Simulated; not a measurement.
# CaAl₂Ge₂: settings compared

input.yaml:

```yaml
crystal:
  lattice:
    - [4.191559, 0.0, 0.0]
    - [-2.09578, 3.630001, 0.0]
    - [0.0, 0.0, 7.203612]
  atoms:
    - { symbol: Ca, position: [0.0, 0.0, 0.0] }
    - { symbol: Al, position: [0.3333, 0.6667, 0.6293] }
    - { symbol: Al, position: [0.6667, 0.3333, 0.3707] }
    - { symbol: Ge, position: [0.3333, 0.6667, 0.26217] }
    - { symbol: Ge, position: [0.6667, 0.3333, 0.73783] }
  symmetry: { tolerance: 0.0003 }
kpoints:
  mp_grid: { grid: [5, 5, 3], shift: [0, 0, 0] }
magnetization:
  spin_polarized: false
scf:
  occupations: { method: gaussian, width: 0.0601 }
hamiltonian:
  pseudopotentials: { kind: paw }
  xc: pbe
basis:
  ecutwfc: 420
output:
  forces: true
  stress: true
  eigenvalues: true
```

Launch command:

```bash
dft run input.yaml --threads 1 --pin off --max-ram 2560MiB --backend cpu --events-out ev --progress --plain --runs-dir out
```

Origin of the cell: a database entry, scaled a little.

Output of this run (shortened):

```
Warning: the atoms were moved onto the symmetric positions of the space group found under crystal.symmetry.tolerance 3.0e-4 (fractional; no operation is sought that the atoms, as they stand i […]
Pseudopotentials: kind: paw
Pseudopotential: Ca, paw, valence charge 10, recommended cutoff 420 eV (normal), Ca.paw
Pseudopotential: Al, paw, valence charge 3, recommended cutoff 420 eV (normal), Al.paw
Pseudopotential: Ge, paw, valence charge 14, recommended cutoff 420 eV (normal), Ge.paw
Functional definition: PBE
  exchange = pbe_x(kappa = kappa, mu = beta*pi^2/3)
  correlation = pbe_c(beta = beta)
Crystal: 5 atoms, lattice volume = 109.606 Å³
Basis set: ecut = 420 eV, 2071 PW (Γ), exchange–correlation on 60×60×100 points (8 copies of the dense FFT grid, shifted against one another)
Bands: 27, of which v1, the nominal top of the filled ones, is band 22 counted from 1 (21 counted from 0)
Symmetry: 12 space group operations
[… 8 lines left out …]
Initial density: superposition of atomic densities (neutral atoms: chi_scale 0, normalization atom), corrected by the library's trained network
Functional: x = pbe(κ = 0.804, μ = 0.219515), c = pbe(β = 0.066725)
SCF iter   1: F=—  HF=-11483.727515 eV  Δρ=1.28e-3  dr2=1.87e-3
SCF iter   2: F=—  HF=-11483.728077 eV  Δρ=7.75e-4  dr2=7.70e-4
SCF iter   3: F=—  HF=-11483.728179 eV  Δρ=1.33e-4  dr2=3.03e-5
SCF iter   4: F=—  HF=-11483.728143 eV  Δρ=6.56e-5  dr2=6.76e-6
SCF iter   5: F=—  HF=-11483.728144 eV  Δρ=1.29e-5  dr2=2.66e-7
SCF iter   6: F=-11483.728144 eV  HF=-11483.728144 eV  Δρ=4.70e-6  dr2=3.46e-8
SCF 1 converged in 6 iterations: F = -11483.728144 eV  dr2 = 3.46e-8
SCF converged after 6 iterations
Free energy (F): -11483.728144 eV
Harris-Foulkes:  -11483.728144 eV  (|F-HF|=1.05e-8)
Internal energy: -11483.725506 eV  (E = F + TS)
E sigma→0 (E₀):  -11483.726825 eV
Entropy (-TS):   -0.002638 eV (-0.528 meV/atom)
Fermi energy:    7.813096 eV
--- Per-component energies (eV) ---
  E_band       = -421.314740
  E_kinetic    = 547.480069
  E_local      = -6036.583707  (includes V_loc(G=0)·N_el)
  E_nonlocal   = 920.582988
  E_hartree    = 2602.250034
  E_xc         = -368.521382
  E_vxc        = -359.325317  (∫ρ·V_xc dr)
  E_paw        = -5832.607386  (= ΣΔE_a)
  E_vpaw       = -697.972505  (= ΣTr[D̂ρ^β])
  E_aug_tail   = 0.000711  (compensation charges beyond the density's cutoff)
  E_ewald      = -3316.326833
  E_smearing   = -0.002638  (= −TS)
  Σ components = -11483.728144   (vs F -11483.728144, Δ=0.00e0)
--- Forces (eV/Å), atoms counted from 1 ---
  atom   1  Ca    -0.000000     0.000000     0.000000
  atom   2  Al     0.000000     0.000000    -0.077863
  atom   3  Al     0.000000    -0.000000     0.077863
  atom   4  Ge     0.000000     0.000000    -0.089394
  atom   5  Ge    -0.000000    -0.000000     0.089394
  max |Σ_I F_I| component: 5.55e-17 eV/Å
--- Stress (GPa, compression-positive) ---
        0.737238      -0.000000       0.000000
       -0.000000       0.737238       0.000000
        0.000000       0.000000      -0.681018
  P = ⅓ Tr σ = 0.2645 GPa (2.645 kbar)
```

The same input was run again with these changes:

1. `scf.occupations.width` 0.0601 → default; `scf.occupations.method` gaussian → tetrahedron
2. `scf.n_extra_bands` default → 4
3. `scf.eigensolver.kind` default → davidson; `hamiltonian.dispersion` default → d4
4. `basis.ecutrho_ratio` default → 4

```tsv
run	end	SCF iterations	P (GPa)	max force component (eV/Å)	moment (μB)	ΔE(σ→0) (meV/atom)
base	converged	6	0.26	0.089	–	0
1	converged	8	0.30	0.092	–	-1.01
2	converged	6	0.26	0.089	–	0.00
3	converged	7	-1.68	0.088	–	–
4	converged	6	0.26	0.089	–	0.00
```

Energies are compared only where functional, datasets, charge and starting cell are the same.

Caveats of the base run: the k mesh is coarse if the cell is a metal.

Run 1: forces and stress under tetrahedra may miss the slope of the energy.

Time of the base run: 2.2 s on 1 thread of Arm Neoverse V2, with other jobs on the host, peak memory 0.35 GiB, from the program's own first density.
